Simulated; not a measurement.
The system is InAg3.

```
In Ag
1.0
     3.08552    0.00000    0.00000
    -1.54276    2.67214    0.00000
     0.00000    0.00000    9.47326
In Ag
1 3
Direct
  0.00000 0.00000 0.00000
  0.33333 0.66667 0.74681
  0.33333 0.66667 0.25320
  0.00000 0.00000 0.50000
```

The cell comes from a database or a generator and needn't be the stable form of this composition.

Program: an electronic-structure code. Alike in all runs: task band structure; potentials or basis all-electron LAPW, scalar-relativistic; no spin polarisation; cell as given; k mesh 10 × 10 × 3; cutoff (eV) 214; smearing fermi-dirac 0.05 eV; basis error allowed 0.002 eV/atom.

Problem. Order these runs on this cell by their pressure, lowest first.
A. level PBEsol
B. level LDA
C. level r2SCAN

Solution. B (-9.4 GPa), A (-5.9 GPa), C (-3.0 GPa).

Not every run made on this cell is shown here.

Time and hardware: 3 timed runs behind this (inputs of 4 atoms) took 35 to 45 s of wall time each, on 2 threads of Arm Neoverse V2. The hosts were shared, so the times are rough. The program was a development build.
